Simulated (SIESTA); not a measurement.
Te2Au under changes of volume

One of the cells (26.840 Å³/atom); the others are scaled copies at fixed shape and fractional positions:

```
Au Te
1.0
     3.59735   -2.20730    0.00000
     3.59735    2.20730    0.00000
    -0.00336    0.00000    5.07030
Au Te
1 2
Direct
  0.00000 0.00000 0.00000
  0.31065 0.31065 0.71167
  0.68935 0.68935 0.28833
```

```yaml
Program: SIESTA 5.4.2
Functional: PBE
Potentials_or_basis: PseudoDojo 0.4 standard (PBE files)
Basis: TZDP (energy shift 0.003 Ry; two zetas on semicore shells)
Grid_cutoff: 800 Ry
Energy_shift: 0.003 Ry
k_mesh: 7 × 7 × 5
Occupations: fermi-dirac, width 0.05 eV
Spin: no spin polarisation
```

```tsv
volume (Å³/atom)	energy over the lowest point (meV/atom)	pressure (GPa)	largest force (eV/Å)
25.230	58.42	8.3	0.913
25.767	34.43	6.1	0.772
26.303	17.28	4.2	0.619
26.840	6.34	2.5	0.474
27.377	?	?	?
27.914	0.00	-0.5	0.232
28.451	3.63	-1.6	0.142
```

Question: What does the run at 27.377 Å³/atom give?

Answer: Energy over the lowest point 0.64 meV/atom; pressure 0.9 GPa; largest force 0.362 eV/Å.

Worked out: A Birch-Murnaghan fit of order 3 (a polynomial in V^(-2/3)) to the other rows has its minimum at 27.73 Å³/atom with B0 = V·E''(V) = 69 GPa and B' = 5.0 at fixed shape and positions, which overstates the stiffness. It gives 0.74 meV/atom at 27.377 Å³/atom, against the run's 0.64, and -dE/dV = 0.9 GPa, against 0.9.

Energies are extrapolated to zero smearing.

Caveats: short orbitals over semicore shells can move pressures by several GPa; the basis of atomic orbitals isn't converged, which shifts pressures, moduli and gaps.

Run times: 7 timed runs behind this (PBE single point; inputs of 3 atoms) took 78 to 87 s of wall time each (median 82 s), on one thread of Intel Xeon 6975P-C (Granite Rapids). Launch command of the longest: `siesta < Te2Au.fdf > Te2Au.out 2>&1`. The hosts were shared, so the times are rough.
